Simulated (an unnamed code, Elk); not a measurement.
## TaRu: Kohn–Sham core eigenvalues

```
CELL_PARAMETERS angstrom
3.18700 0.00000 0.00000
0.00000 3.18700 0.00000
0.00000 0.00000 3.18700
ATOMIC_POSITIONS crystal
Ta 0.50000 0.50000 0.50000
Ru 0.00000 0.00000 0.00000
```

Atom numbers follow the list: Ta1, Ru2.

The geometry is COD entry 1537690, unchecked; take it as a test cell.

Spin polarisation is left out, and whether a magnetic state lies lower isn't shown here.

The calculation used DFT, PBE, all-electron APW+lo, Dirac cores, scalar-relativistic bands in Elk 11.2.3 with local patches.

The runs use a Γ-centred 9×9×9 k mesh, Fermi–Dirac smearing of 0.0544 eV, R·Kmax = 8 on the mean sphere radius, lmax = 10, no spin polarisation; the unnamed code's LAPW agrees with Elk's plain run of this crystal in finding no gap (where the two part, Elk's levels and gaps are left out).

Levels are Kohn–Sham eigenvalues in eV below the Fermi level. Cores are solved by the Dirac equation on point nuclei, without Breit or QED terms; the bands are scalar-relativistic. These are initial-state values: measured binding energies are usually larger (except deep s levels of the heaviest atoms), while splittings and shifts carry over better.

Ta1 (sphere radius 2.49 bohr, 70.72 e inside): 1s 67276.4, 2s 11547.9, 2p1/2 11034.9, 2p3/2 9764.5, 3s 2642.3, 3p1/2 2414.5, 3p3/2 2141.0, 3d3/2 1757.15, 3d5/2 1697.58, 4s 535.48, 4p1/2 441.64, 4p3/2 378.67, 4d3/2 224.63, 4d5/2 213.06

(1) List the core levels of Ru2.

(2) What are the spin–orbit splittings of the core shells of Ru2?

Shifts from these values (positive: deeper below the Fermi level) under changes of the run:

```tsv
change	Ta1 1s (eV)	Ta1 4d5/2 (eV)	Ru2 1s (eV)	Ru2 3d5/2 (eV)
functional revPBE	+1.76	+0.06	+1.02	-0.02
volume scaled by 1.03	+0.08	+0.07	-0.02	-0.03
volume scaled by 0.9405	-0.16	-0.13	+0.04	+0.07
volume scaled by 0.97	-0.08	-0.07	+0.02	+0.03
functional LDA	?	?	-29.27	+0.11
volume scaled by 1.06	+0.15	+0.13	-0.04	-0.07
```

(3) What belongs in the row "functional LDA", column "Ta1 1s (eV)"?

(4) Fill in "Ta1 4d5/2 (eV)" for the row "functional LDA".

Answers

(1) 1s 21923.5, 2s 3149.1, 2p1/2 2909.6, 2p3/2 2778.6, 3s 552.19, 3p1/2 459.26, 3p3/2 437.04, 3d3/2 272.63, 3d5/2 268.30.

(2) 2p 131.0 eV, 3p 22.2 eV, 3d 4.3 eV.

(3) -57.47.

(4) -0.46.

Wall time of the runs with 2 atoms in the input: unnamed code, 45 s. They ran on one thread of Arm Neoverse N1 or Arm Neoverse V2 (where recorded). Some hosts were shared with other jobs. The unnamed code was a development build.
